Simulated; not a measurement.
CaNi3:

```
Ni Ca
1.0
     2.48857    1.43678    7.99706
    -2.48857    1.43678    7.99706
     0.00000   -2.87355    7.99706
Ni Ca
9 3
Cartesian
  0.0000 0.0000 11.9956
  0.0000 0.0000 7.9779
  0.0000 0.0000 16.0133
  1.2382 -0.7149 9.9408
  0.0000 1.4297 9.9408
  -1.2382 -0.7149 9.9408
  -1.2382 0.7149 14.0504
  0.0000 -1.4297 14.0504
  1.2382 0.7149 14.0504
  0.0000 0.0000 0.0000
  0.0000 0.0000 3.3661
  0.0000 0.0000 20.6251
```

The cell is a database's computed one.

| Quantity | Value |
| --- | --- |
| Program | unnamed code |
| Task | relaxation of cell and atoms |
| Functional | revPBE |
| Potentials or basis | built-in PAW |
| Cutoff | 420 eV (not typed: the program's choice for these potentials) |
| k mesh | 6 × 6 × 6 |
| Occupations | fermi-dirac, width 0.05 eV |
| Spin | collinear spin, ferromagnetic start |
| Starting moments | [1.0, 1.0, 1.0, 1.0, 1.0, 1.0, 1.0, 1.0, 1.0, 0.0, 0.0, 0.0] μB |

At the start: volume 14.30 Å³/atom.

How do energy, volume and symmetry change on relaxing?

It ends after 6 steps and the volume is 15.04 Å³/atom (+5.2 %); space group R-3m (No. 166, to 0.05 Å); moment 2.60 μB per cell.

The path:
```csv
step,energy change (eV),largest force (eV/Å),volume (Å³)
1,0.0000,0.0388,171.56
2,-0.1361,0.0608,178.00
3,-0.1477,0.0807,180.33
4,-0.1492,0.0116,180.51
5,-0.1493,0.0020,180.49
6,-0.1510,0.0021,180.49
```

Final structure:
```yaml
crystal:
  lattice:
    - [2.52561, 1.45816, 8.16845]
    - [-2.52561, 1.45816, 8.16845]
    - [0.00000, -2.91633, 8.16845]
  atoms:
    - { symbol: Ni, position: [0.50000, 0.50000, 0.50000] }
    - { symbol: Ni, position: [0.33228, 0.33228, 0.33228] }
    - { symbol: Ni, position: [0.66772, 0.66772, 0.66772] }
    - { symbol: Ni, position: [0.57942, 0.08298, 0.57942] }
    - { symbol: Ni, position: [0.57942, 0.57942, 0.08298] }
    - { symbol: Ni, position: [0.08298, 0.57942, 0.57942] }
    - { symbol: Ni, position: [0.42058, 0.91702, 0.42058] }
    - { symbol: Ni, position: [0.42058, 0.42058, 0.91702] }
    - { symbol: Ni, position: [0.91702, 0.42058, 0.42058] }
    - { symbol: Ca, position: [0.00000, 0.00000, 0.00000] }
    - { symbol: Ca, position: [0.14018, 0.14018, 0.14018] }
    - { symbol: Ca, position: [0.85982, 0.85982, 0.85982] }
```

Caveat: the plane-wave basis is chosen anew once the cell has moved, so the energies of steps on either side of that aren't comparable; the PAW data sets come from PBE, with cores solved anew for the run's functional, which leaves a small shift of forces and pressure.

Run time: the revPBE cell relaxation behind this (12 atoms in its input) took 3.8 min of wall time on 2 threads of Intel Xeon 6975P-C (Granite Rapids). Launch command: `dft run input.yaml --threads 2 --pin off --max-ram 5120MiB --backend cpu --events-out ev --progress --plain --runs-dir out`. The host was shared with other jobs. The program was a development build.
